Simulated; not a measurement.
CH₃F on several surfaces: where does it stick?

Plane-wave DFT, PBE+D3(BJ), scalar-relativistic PAW potentials, cutoff 420 eV, no spin-orbit coupling; no spin polarisation. One CH₃F on the relaxed slab of each surface, relaxed from 2 to 3 starts; the lowest end is kept. E_ads counts from the clean slab and the free molecule, negative is bound, no zero-point or thermal terms.

| surface | area per molecule (Å²) | slab thickness (Å) |
| --- | --- | --- |
| HfO₂ (Fm-3m)(110), top plane HfO2 | 36 | 5.4 |
| C (Fd-3m)(110), top plane C | 36 | 6.3 |
| Ti (P6_3/mmc)(001), top plane Ti | 29 | 6.9 |

Q: Order the surfaces by binding, and say what becomes of the molecule.

A:
```csv
surface,E_ads (eV),ends as,lowest atom over the slab (Å)
"HfO₂ (Fm-3m)(110), top plane HfO2",-0.77,one piece,1.91
"Ti (P6_3/mmc)(001), top plane Ti",-0.41,one piece,2.24
"C (Fd-3m)(110), top plane C",-0.21,one piece,2.44
```

Q: What does that mean for selective growth or etching at 600 K?

A: Where it stays in one piece the residence time is τ = 10⁻¹³ s × exp(−E_ads/k_BT): HfO₂ (Fm-3m)(110), top plane HfO2 10^-7 s, Ti (P6_3/mmc)(001), top plane Ti 10^-10 s, C (Fd-3m)(110), top plane C 10^-11 s. The spread of 0.56 eV between the strongest and the weakest surface is 11 k_BT, which favours HfO₂ (Fm-3m)(110), top plane HfO2. Selectivity in a process also hangs on barriers, coverage, defects and the groups that really cover the surface; few starts were tried, so lower ends can exist.

Spin-orbit coupling, left out, matters for the members with heavy elements. Spin was left out for C (Fd-3m)(110), top plane C, Ti (P6_3/mmc)(001), top plane Ti, where a magnetic state may lie lower. The ideal cut has dangling bonds and almost no gap in C (Fd-3m)(110), top plane C; real faces reconstruct or are closed and bind more weakly. Slabs are thin, meshes coarse (errors of a tenth or two of an eV), and their faces ideal or simply closed, not reconstructed as in a reactor.

Cost: about 380 core-minutes for the runs cited, on Intel Xeon 6975P-C (Granite Rapids), Intel Xeon Processor @ 2.70GHz, Arm Neoverse V1 (shared hosts).